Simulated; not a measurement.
**A failed SCF run of TiO2**

We look at TiO2: an experimental structure (space group P4_2/mnm), with 6 atoms per cell. Source: COD entry 9004142, which need not be the ambient phase.

These are results of DFT, PBE, PAW, plane waves, scalar-relativistic (development build ahead of 0.2.0), not measurements.

```yaml
crystal:
  lattice:
    - [4.603, 0.0, 0.0]
    - [0.0, 4.603, 0.0]
    - [0.0, 0.0, 2.966]
  atoms:
    - { symbol: Ti, position: [0.0, 0.0, 0.0] }
    - { symbol: Ti, position: [0.5, 0.5, 0.5] }
    - { symbol: O, position: [0.3045, 0.3045, 0.0] }
    - { symbol: O, position: [0.1955, 0.8045, 0.5] }
    - { symbol: O, position: [0.6955, 0.6955, 0.0] }
    - { symbol: O, position: [0.8045, 0.1955, 0.5] }
hamiltonian:
  xc: pbe
  pseudopotentials: { kind: paw }
basis:
  ecutwfc: 420
kpoints:
  mp_grid: { grid: [4, 4, 6] }
scf:
  occupations: { method: fermi_dirac, width: 0.03 }
  lower_state_search: "off"
  algorithm: density_mixing
  max_iter: 80
  mixing: { algorithm: anderson, ndim: 1, beta: 0.5, preconditioner: none }
output:
  forces: true
  stress: true
```

The starting density is a sum of atomic densities corrected by a trained network, so it is already close to self-consistency.

Gaps of semilocal functionals run low against measured ones.

Launched as:
```sh
dft run input.yaml --threads 2 --pin off --max-ram 5120MiB --backend cpu --events-out ev --progress --plain --runs-dir out
```

It took 24 s on 2 threads of Arm Neoverse V2, with other jobs on the host, peak memory 0.3 GiB.

```
SCF iter   1: F=—  HF=-7277.290336 eV  |F-HF|=—  |Δ(HF+E_count)|=         —  Δρ=2.09e-3  dr2=1.60e-3  ethr=1.77e-3  ⟨swp⟩=5.6  Hψ=2912  notcnv=0
SCF iter   2: F=—  HF=-7277.291520 eV  |F-HF|=—  |Δ(HF+E_count)|=   1.18e-3  Δρ=2.19e-3  dr2=2.68e-3  ethr=3.33e-6  ⟨swp⟩=2.4  Hψ=1421  notcnv=0  defer=34
SCF iter   3: F=—  HF=-7277.292575 eV  |F-HF|=—  |Δ(HF+E_count)|=   1.05e-3  Δρ=3.23e-3  dr2=6.79e-3  ethr=3.33e-6  ⟨swp⟩=2.0  Hψ=1366  notcnv=0  defer=34
SCF iter   4: F=—  HF=-7277.294679 eV  |F-HF|=—  |Δ(HF+E_count)|=   2.10e-3  Δρ=5.25e-3  dr2=1.78e-2  ethr=3.33e-6  ⟨swp⟩=2.4  Hψ=1378  notcnv=0  defer=34
SCF iter   5: F=—  HF=-7277.299917 eV  |F-HF|=—  |Δ(HF+E_count)|=   5.24e-3  Δρ=8.59e-3  dr2=4.80e-2  ethr=3.33e-6  ⟨swp⟩=3.4  Hψ=1655  notcnv=0  defer=34
SCF iter   6: F=—  HF=-7277.314335 eV  |F-HF|=—  |Δ(HF+E_count)|=   1.44e-2  Δρ=1.38e-2  dr2=1.24e-1  ethr=3.33e-6  ⟨swp⟩=3.0  Hψ=1815  notcnv=0  defer=34
SCF iter   7: F=—  HF=-7277.350030 eV  |F-HF|=—  |Δ(HF+E_count)|=   3.57e-2  Δρ=2.29e-2  dr2=3.43e-1  ethr=3.33e-6  ⟨swp⟩=3.2  Hψ=1985  notcnv=0  defer=36
[... 66 iterations left out ...]
SCF iter  74: F=—  HF=-7385.483027 eV  |F-HF|=—  |Δ(HF+E_count)|=    8.24e1  Δρ=6.50e-1  dr2=2.58e2  ethr=3.33e-6  ⟨swp⟩=9.4  Hψ=5668  notcnv=0  defer=9
SCF iter  75: F=—  HF=-7303.081619 eV  |F-HF|=—  |Δ(HF+E_count)|=    8.24e1  Δρ=6.50e-1  dr2=2.58e2  ethr=3.33e-6  ⟨swp⟩=9.5  Hψ=5008  notcnv=0  defer=42
SCF iter  76: F=—  HF=-7385.483230 eV  |F-HF|=—  |Δ(HF+E_count)|=    8.24e1  Δρ=6.50e-1  dr2=2.58e2  ethr=3.33e-6  ⟨swp⟩=9.5  Hψ=5635  notcnv=0  defer=11
SCF iter  77: F=—  HF=-7303.081619 eV  |F-HF|=—  |Δ(HF+E_count)|=    8.24e1  Δρ=6.50e-1  dr2=2.58e2  ethr=3.33e-6  ⟨swp⟩=9.8  Hψ=5003  notcnv=0  defer=43
SCF iter  78: F=—  HF=-7385.482600 eV  |F-HF|=—  |Δ(HF+E_count)|=    8.24e1  Δρ=6.50e-1  dr2=2.58e2  ethr=3.33e-6  ⟨swp⟩=7.6  Hψ=10185  notcnv=0
SCF iter  79: F=—  HF=-7303.084357 eV  |F-HF|=—  |Δ(HF+E_count)|=    8.24e1  Δρ=6.50e-1  dr2=2.58e2  ethr=3.33e-6  ⟨swp⟩=8.8  Hψ=9208  notcnv=0
SCF iter  80: F=—  HF=-7385.488322 eV  |F-HF|=—  |Δ(HF+E_count)|=    8.24e1  Δρ=6.50e-1  dr2=2.58e2  ethr=3.33e-6  ⟨swp⟩=8.8  Hψ=10436  notcnv=0
did not converge after 80 iterations: dr2 = 2.58e2 (threshold 1.00e-7), under the density mixer `anderson` [...]
```

Question: What is going wrong, and which changes make it converge?

Answer: The run falls into a cycle of 2 steps and the residual stays around 3e+02 eV: the energy estimate swings by 82 eV, as each step overshoots and the next one undoes it. The setting at fault is “linear mixing, β 0.5, no preconditioner”: with the default settings (MSR1 mixing, preconditioner Resta) the same cell converges in 6 iterations, with a gap of 1.86 eV on the k-mesh. Simple mixing is stable only while β stays under 2 divided by the largest eigenvalue of the (preconditioned) dielectric matrix; here it overshoots. Changes that cure it: Kerker preconditioner added (15 iterations); β lowered to 0.125 (33 iterations); mixing history raised to 8 (6 iterations); a switch to direct minimisation allowed after 20 iterations, with a limit of 80 (28 iterations).
